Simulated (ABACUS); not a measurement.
# TiMo (Cmmm) in ABACUS: further runs, part 2 of 2

ABACUS 3.10.1. The steps go on from the part before.

**5. Equation of state, PBEsol, 15.99 Å³/atom**

The input, INPUT:

```
INPUT_PARAMETERS
suffix              TiMo
calculation         scf
basis_type          pw
pseudo_dir          ./
symmetry            1
dft_functional      pbesol
ecutwfc             84
pseudo_rcut         7
nspin               1
nbands              17
ks_solver           dav
smearing_method     fd
smearing_sigma      0.00367493
scf_thr             1e-08
scf_nmax            100
mixing_type         broyden
mixing_beta         0.7
cal_force           1
cal_stress          1
kpar                4
```

The input, STRU:

```
ATOMIC_SPECIES
Mo 95.9500 Mo.upf
Ti 47.8670 Ti.upf

LATTICE_CONSTANT
1.8897261246

LATTICE_VECTORS
1.5935720000 -2.3604228448 0.0000000000
1.5935720000 2.3604228448 0.0000000000
0.0000000000 0.0000000000 4.2507215034

ATOMIC_POSITIONS
Direct

Mo
0.0
1
0.0000000000 0.0000000000 0.0000000000 1 1 1

Ti
0.0
1
0.5000000000 0.5000000000 0.5000000000 1 1 1
```

The input, KPT:

```
K_POINTS
0
Gamma
10 10 6 0 0 0
```

Launch:

```
> OMP_NUM_THREADS=1 mpirun -np 4 abacus > log
```

Results (log left out):

```yaml
Free_energy: -3526.1435 eV
Pressure: -6.5 GPa
Band_gap_on_the_k_mesh: none (metal or under the smearing width)
```

Caveat: there are fewer bands than atomic start orbitals, so a level may be missed at k points of high symmetry.

**6. Equation of state, PBEsol, 16.31 Å³/atom (volume scaled by 1.02)**

INPUT is that of step 5.

Edit STRU of step 5 so:

```diff
@@ -8,5 +8,5 @@
 LATTICE_VECTORS
-1.5935720000 -2.3604228448 0.0000000000
-1.5935720000 2.3604228448 0.0000000000
-0.0000000000 0.0000000000 4.2507215034
+1.6041257645 -2.3760552397 0.0000000000
+1.6041257645 2.3760552397 0.0000000000
+0.0000000000 0.0000000000 4.2788727973
```

KPT is that of step 5.

Potentials or basis: PseudoDojo NC SR 0.4.1 PBEsol standard, plane waves.

Launch:

```
> OMP_NUM_THREADS=1 mpirun -np 4 abacus > log
```

It converged, with:

* Free energy: -3526.1114 eV
* Pressure: -9.6 GPa
* Band gap on the k mesh: none (metal or under the smearing width)

Caveat: there are fewer bands than atomic start orbitals, so a level may be missed at k points of high symmetry.

**7. Equation of state, PBEsol, 16.63 Å³/atom (volume scaled by 1.04)**

INPUT is that of step 6.

Edit STRU of step 6 so:

```diff
@@ -8,5 +8,5 @@
 LATTICE_VECTORS
-1.6041257645 -2.3760552397 0.0000000000
-1.6041257645 2.3760552397 0.0000000000
-0.0000000000 0.0000000000 4.2788727973
+1.6145424575 -2.3914846022 0.0000000000
+1.6145424575 2.3914846022 0.0000000000
+0.0000000000 0.0000000000 4.3066584642
```

KPT is that of step 6.

Launch:

```
> OMP_NUM_THREADS=1 mpirun -np 4 abacus > log
```

The run converged. Its results:

```yaml
Free_energy: -3526.0675 eV
Pressure: -12.4 GPa
Band_gap_on_the_k_mesh: none (metal or under the smearing width)
```

Caveat: there are fewer bands than atomic start orbitals, so a level may be missed at k points of high symmetry.

**8. Equation of state, PBEsol, 16.95 Å³/atom (volume scaled by 1.06)**

INPUT is that of step 7.

Edit STRU of step 7 so:

```diff
@@ -8,5 +8,5 @@
 LATTICE_VECTORS
-1.6145424575 -2.3914846022 0.0000000000
-1.6145424575 2.3914846022 0.0000000000
-0.0000000000 0.0000000000 4.3066584642
+1.6248264447 -2.4067173989 0.0000000000
+1.6248264447 2.4067173989 0.0000000000
+0.0000000000 0.0000000000 4.3340901494
```

KPT is that of step 7.

Launch:

```
> OMP_NUM_THREADS=1 mpirun -np 4 abacus > log
```

Hardware: 4 MPI ranks of Intel Xeon 6975P-C (Granite Rapids), shared host.

It converged, with:

```
Free energy            : -3526.0129 eV
Pressure               : -14.9 GPa
Band gap on the k mesh : none (metal or under the smearing width)
```

Caveat: there are fewer bands than atomic start orbitals, so a level may be missed at k points of high symmetry.

**9. Equation of state, PBEsol**

Potentials or basis: PseudoDojo NC SR 0.4.1 PBEsol standard, plane waves.

This step only gathers the single runs of the series.

What came out:

```yaml
Equilibrium_volume: 15.41 Å³/atom
Bulk_modulus_at_fixed_shape_and_positions: 188 GPa
Pressure_derivative_of_the_bulk_modulus: 3.8
```

Energy against volume, from the lowest point:
```
volume (Å³/atom)  energy (meV/atom)
          15.030               5.57
          15.350               0.00
          15.669               2.37
          15.989              11.92
          16.309              27.98
          16.629              49.94
          16.948              77.23
```

Caveat: the cell was scaled at fixed shape and fractional positions, which overstates the stiffness of a crystal with free parameters, most of all of layers and chains.

**10. Equation of state, PBE, 15.03 Å³/atom (volume scaled by 0.94)**

Edit INPUT of step 8 so:

```diff
@@ -6,3 +6,3 @@
 symmetry            1
-dft_functional      pbesol
+dft_functional      pbe
 ecutwfc             84
```

Edit STRU of step 8 so:

```diff
@@ -8,5 +8,5 @@
 LATTICE_VECTORS
-1.6248264447 -2.4067173989 0.0000000000
-1.6248264447 2.4067173989 0.0000000000
-0.0000000000 0.0000000000 4.3340901494
+1.5610409944 -2.3122374295 0.0000000000
+1.5610409944 2.3122374295 0.0000000000
+0.0000000000 0.0000000000 4.1639477367
```

KPT is that of step 8.

Potentials or basis: PseudoDojo NC SR 0.4.1 PBE standard, plane waves.

Launch:

```
> OMP_NUM_THREADS=1 mpirun -np 4 abacus > log
```

It converged, with:

```
Free energy            : -3527.6221 eV
Pressure               : 11.9 GPa
Band gap on the k mesh : none (metal or under the smearing width)
```

Caveat: there are fewer bands than atomic start orbitals, so a level may be missed at k points of high symmetry.

**11. Equation of state, PBE, 15.35 Å³/atom (volume scaled by 0.96)**

INPUT is that of step 10.

Edit STRU of step 10 so:

```diff
@@ -8,5 +8,5 @@
 LATTICE_VECTORS
-1.5610409944 -2.3122374295 0.0000000000
-1.5610409944 2.3122374295 0.0000000000
-0.0000000000 0.0000000000 4.1639477367
+1.5720346031 -2.3285213281 0.0000000000
+1.5720346031 2.3285213281 0.0000000000
+0.0000000000 0.0000000000 4.1932722785
```

KPT is that of step 10.

Launch:

```
> OMP_NUM_THREADS=1 mpirun -np 4 abacus > log
```

Results (log left out):

```yaml
Free_energy: -3527.6609 eV
Pressure: 7.5 GPa
Band_gap_on_the_k_mesh: none (metal or under the smearing width)
```

Caveat: there are fewer bands than atomic start orbitals, so a level may be missed at k points of high symmetry.

**12. Equation of state, PBE, 15.67 Å³/atom (volume scaled by 0.98)**

INPUT is that of step 11.

Edit STRU of step 11 so:

```diff
@@ -8,5 +8,5 @@
 LATTICE_VECTORS
-1.5720346031 -2.3285213281 0.0000000000
-1.5720346031 2.3285213281 0.0000000000
-0.0000000000 0.0000000000 4.1932722785
+1.5828765636 -2.3445806034 0.0000000000
+1.5828765636 2.3445806034 0.0000000000
+0.0000000000 0.0000000000 4.2221923116
```

KPT is that of step 11.

Potentials or basis: PseudoDojo NC SR 0.4.1 PBE standard, plane waves.

Launch:

```
> OMP_NUM_THREADS=1 mpirun -np 4 abacus > log
```

It converged, with:

```yaml
Free_energy: -3527.6828 eV
Pressure: 3.5 GPa
Band_gap_on_the_k_mesh: none (metal or under the smearing width)
```

Caveat: there are fewer bands than atomic start orbitals, so a level may be missed at k points of high symmetry.

**13. Equation of state, PBE, 15.99 Å³/atom**

INPUT is that of step 12.

Edit STRU of step 12 so:

```diff
@@ -8,5 +8,5 @@
 LATTICE_VECTORS
-1.5828765636 -2.3445806034 0.0000000000
-1.5828765636 2.3445806034 0.0000000000
-0.0000000000 0.0000000000 4.2221923116
+1.5935720000 -2.3604228448 0.0000000000
+1.5935720000 2.3604228448 0.0000000000
+0.0000000000 0.0000000000 4.2507215034
```

KPT is that of step 12.

Launch:

```
> OMP_NUM_THREADS=1 mpirun -np 4 abacus > log
```

Results (log left out):

| Property | Result |
| --- | --- |
| Free energy | -3527.6894 eV |
| Pressure | -0.2 GPa |
| Band gap on the k mesh | none (metal or under the smearing width) |

Caveat: there are fewer bands than atomic start orbitals, so a level may be missed at k points of high symmetry.

**14. Equation of state, PBE, 16.31 Å³/atom (volume scaled by 1.02)**

INPUT is that of step 13.

Edit STRU of step 13 so:

```diff
@@ -8,5 +8,5 @@
 LATTICE_VECTORS
-1.5935720000 -2.3604228448 0.0000000000
-1.5935720000 2.3604228448 0.0000000000
-0.0000000000 0.0000000000 4.2507215034
+1.6041257645 -2.3760552397 0.0000000000
+1.6041257645 2.3760552397 0.0000000000
+0.0000000000 0.0000000000 4.2788727973
```

KPT is that of step 13.

Launch:

```
> OMP_NUM_THREADS=1 mpirun -np 4 abacus > log
```

Hardware: 4 MPI ranks of Intel Xeon 6975P-C (Granite Rapids), shared host.

It converged, with:

* Free energy: -3527.6821 eV
* Pressure: -3.5 GPa
* Band gap on the k mesh: none (metal or under the smearing width)

Caveat: there are fewer bands than atomic start orbitals, so a level may be missed at k points of high symmetry.

**15. Equation of state, PBE, 16.63 Å³/atom (volume scaled by 1.04)**

INPUT is that of step 14.

Edit STRU of step 14 so:

```diff
@@ -8,5 +8,5 @@
 LATTICE_VECTORS
-1.6041257645 -2.3760552397 0.0000000000
-1.6041257645 2.3760552397 0.0000000000
-0.0000000000 0.0000000000 4.2788727973
+1.6145424575 -2.3914846022 0.0000000000
+1.6145424575 2.3914846022 0.0000000000
+0.0000000000 0.0000000000 4.3066584642
```

KPT is that of step 14.

Potentials or basis: PseudoDojo NC SR 0.4.1 PBE standard, plane waves.

Launch:

```
> OMP_NUM_THREADS=1 mpirun -np 4 abacus > log
```

Hardware: 4 MPI ranks of Intel Xeon 6975P-C (Granite Rapids), shared host.

The run converged. Its results:

```yaml
Free_energy: -3527.6621 eV
Pressure: -6.5 GPa
Band_gap_on_the_k_mesh: none (metal or under the smearing width)
```

Caveat: there are fewer bands than atomic start orbitals, so a level may be missed at k points of high symmetry.

**16. Equation of state, PBE, 16.95 Å³/atom (volume scaled by 1.06)**

INPUT is that of step 15.

Edit STRU of step 15 so:

```diff
@@ -8,5 +8,5 @@
 LATTICE_VECTORS
-1.6145424575 -2.3914846022 0.0000000000
-1.6145424575 2.3914846022 0.0000000000
-0.0000000000 0.0000000000 4.3066584642
+1.6248264447 -2.4067173989 0.0000000000
+1.6248264447 2.4067173989 0.0000000000
+0.0000000000 0.0000000000 4.3340901494
```

KPT is that of step 15.

Launch:

```
> OMP_NUM_THREADS=1 mpirun -np 4 abacus > log
```

The run converged. Its results:

```yaml
Free_energy: -3527.6307 eV
Pressure: -9.2 GPa
Band_gap_on_the_k_mesh: none (metal or under the smearing width)
```

Caveat: there are fewer bands than atomic start orbitals, so a level may be missed at k points of high symmetry.

**17. Equation of state, PBE**

No new run: the results of the series are fitted here.

Results:

```
Equilibrium volume                        : 15.98 Å³/atom
Bulk modulus at fixed shape and positions : 175 GPa
Pressure derivative of the bulk modulus   : 3.8
```

Energy against volume, from the lowest point:
```csv
volume (Å³/atom),energy (meV/atom)
15.030,33.63
15.350,14.25
15.669,3.30
15.989,0.00
16.309,3.66
16.629,13.63
16.948,29.34
```

Caveat: the cell was scaled at fixed shape and fractional positions, which overstates the stiffness of a crystal with free parameters, most of all of layers and chains.
